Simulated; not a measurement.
Input and command of a calculation (plane waves; scalar-relativistic PAW potentials unless the input names others):

```yaml
crystal:
  lattice:
    - [-1.8964368467, 1.8964368467, 1.8964368467]
    - [1.8964368467, -1.8964368467, 1.8964368467]
    - [1.8964368467, 1.8964368467, -1.8964368467]
  atoms:
    - { symbol: Sb, position: [0.0, 0.0, 0.0] }
basis:
  ecutwfc: 420
kpoints:
  mp_grid: { grid: [16, 16, 16] }
hamiltonian:
  xc: pbe
scf:
  occupations: { method: gaussian, width: 0.1 }
  convergence: { dr2_threshold: 1.0e-20 }
  max_iter: 75
output:
  forces: true
  eigenvalues: true
  stress: true
```

```bash
dft run input.yaml --threads 1 --pin off --max-ram 2560MiB --backend cpu --events-out ev --progress --plain --runs-dir out
```

Abridged log:
```
Pseudopotentials: kind: paw
Pseudopotential: Sb, paw, valence charge 15, recommended cutoff 420 eV (normal)
Functional definition: PBE
Crystal: 1 atom, lattice volume = 27.282 Å³
Basis set: ecut = 420 eV, 555 PW (Γ), exchange–correlation on 48×48×48 points (8 copies of the dense FFT grid, shifted against one another)
Bands: 12, of which v1, the nominal top of the filled ones, is band 8 counted from 1 (7 counted from 0)
Symmetry: 48 space group operations
Space group: Im-3m (ITA 229), of the structure as read, at distance tolerance 3.0e-5 Å
k-points: 145 of 4096
Initial density: superposition of atomic densities (neutral atoms: chi_scale 0, normalization atom), corrected by the library's trained network
Initial wavefunctions: pseudopotential atomic-orbital guess
Functional: x = pbe(κ = 0.804, μ = 0.21951497), c = pbe(β = 0.06672455)
SCF iter   1: F=—  HF=-6484.254934 eV  |F-HF|=—  |Δ(HF+E_count)|=         —  Δρ=7.91e-4  dr2=7.80e-5  ethr=1.77e-3  ⟨swp⟩=5.1  Hψ=10109  notcnv=0
SCF iter   2: F=—  HF=-6484.254438 eV  |F-HF|=—  |Δ(HF+E_count)|=   4.96e-4  Δρ=5.23e-4  dr2=3.86e-5  ethr=5.20e-7  ⟨swp⟩=2.6  Hψ=4134  notcnv=0
SCF iter   3: F=—  HF=-6484.254461 eV  |F-HF|=—  |Δ(HF+E_count)|=   2.32e-5  Δρ=3.44e-4  dr2=1.78e-5  ethr=2.57e-7  ⟨swp⟩=2.0  Hψ=2086  notcnv=0
SCF iter   4: F=—  HF=-6484.254485 eV  |F-HF|=—  |Δ(HF+E_count)|=   2.45e-5  Δρ=7.09e-5  dr2=6.52e-7  ethr=1.19e-7  ⟨swp⟩=2.3  Hψ=2609  notcnv=0
SCF iter   5: F=—  HF=-6484.254485 eV  |F-HF|=—  |Δ(HF+E_count)|=   1.75e-7  Δρ=7.39e-6  dr2=1.12e-8  ethr=4.35e-9  ⟨swp⟩=2.0  Hψ=2766  notcnv=0
SCF iter   6: F=—  HF=-6484.254485 eV  |F-HF|=—  |Δ(HF+E_count)|=   7.27e-9  Δρ=2.69e-6  dr2=1.54e-9  ethr=7.47e-11  ⟨swp⟩=2.9  Hψ=2839  notcnv=0
SCF iter   7: F=—  HF=-6484.254485 eV  |F-HF|=—  |Δ(HF+E_count)|=  2.82e-10  Δρ=8.74e-7  dr2=1.81e-10  ethr=1.02e-11  ⟨swp⟩=2.8  Hψ=2822  notcnv=0
SCF iter   8: F=—  HF=-6484.254485 eV  |F-HF|=—  |Δ(HF+E_count)|=  1.24e-10  Δρ=3.43e-7  dr2=3.05e-11  ethr=1.21e-12  ⟨swp⟩=2.6  Hψ=2960  notcnv=0
SCF iter   9: F=—  HF=-6484.254485 eV  |F-HF|=—  |Δ(HF+E_count)|=  1.82e-11  Δρ=1.81e-7  dr2=8.26e-12  ethr=2.03e-13 (applied; sched 1.00e-12)  ⟨swp⟩=2.2  Hψ=2766  notcnv=0
SCF iter  10: F=—  HF=-6484.254485 eV  |F-HF|=—  |Δ(HF+E_count)|=  1.82e-12  Δρ=4.14e-9  dr2=5.95e-15  ethr=5.50e-14 (applied; sched 1.00e-12)  ⟨swp⟩=2.0  Hψ=2766  notcnv=0  defer=32
SCF iter  11: F=—  HF=-6484.254485 eV  |F-HF|=—  |Δ(HF+E_count)|=  1.82e-12  Δρ=3.79e-10  dr2=2.39e-17  ethr=3.97e-17 (applied; sched 1.00e-12)  ⟨swp⟩=2.6  Hψ=3144  notcnv=0  defer=65
SCF iter  12: F=—  HF=-6484.254485 eV  |F-HF|=—  |Δ(HF+E_count)|=  2.73e-12  Δρ=8.33e-11  dr2=8.68e-19  ethr=9.19e-19 (applied; sched 1.00e-12)  ⟨swp⟩=1.4  Hψ=1780  notcnv=0  defer=65
SCF iter  13: F=—  HF=-6484.254485 eV  |F-HF|=—  |Δ(HF+E_count)|=  4.55e-12  Δρ=1.42e-11  dr2=1.98e-20  ethr=9.19e-19 (applied; sched 1.00e-12)  ⟨swp⟩=1.0  Hψ=1675  notcnv=0  defer=65
SCF iter  14: F=-6484.254485 eV  HF=-6484.254485 eV  |F-HF|=0.00e0  |Δ(HF+E_count)|=  1.82e-12  Δρ=2.13e-12  dr2=6.76e-22  ethr=1.00e-12  ⟨swp⟩=2.2  Hψ=3060  notcnv=0
SCF 1 converged in 14 iterations: F = -6484.254485 eV  dr2 = 6.76e-22
SCF converged after 14 iterations
Free energy (F): -6484.254485 eV
Harris-Foulkes:  -6484.254485 eV  (|F-HF|=0.00e0)
Internal energy: -6484.250730 eV  (E = F + TS)
E sigma→0 (E₀):  -6484.252608 eV
Entropy (-TS):   -0.003755 eV (-3.755 meV/atom)
Fermi energy:    11.333710 eV
--- Forces (eV/Å), atoms counted from 1 ---
  atom   1  Sb     0.00000000     0.00000000     0.00000000
--- Stress (GPa, compression-positive) ---
       -0.028173       0.000000       0.000000
        0.000000      -0.028173       0.000000
        0.000000       0.000000      -0.028173
  P = ⅓ Tr σ = -0.0282 GPa (-0.282 kbar)
```

One setting here is needlessly strict: a threshold far tighter than needed (scf.convergence.dr2_threshold: not typed → 1e-20). It leaves the result as it was and can only cost iterations: the run converged in 14 SCF iterations with an energy at zero smearing within 0.01 meV/atom of the reference's, pressure -0.03 GPa, largest force 0.000 eV/Å, no gap on the mesh. A reference run on usual settings, whose relaxation ended at this geometry, converged, and the end of its own relaxation has pressure -0.03 GPa, largest force 0.000 eV/Å, no gap on the mesh.

The run took 1.9 s on 1 thread of Intel(R) Xeon(R) 6975P-C (Granite Rapids), with other jobs on the host, peak memory 0.37 GiB.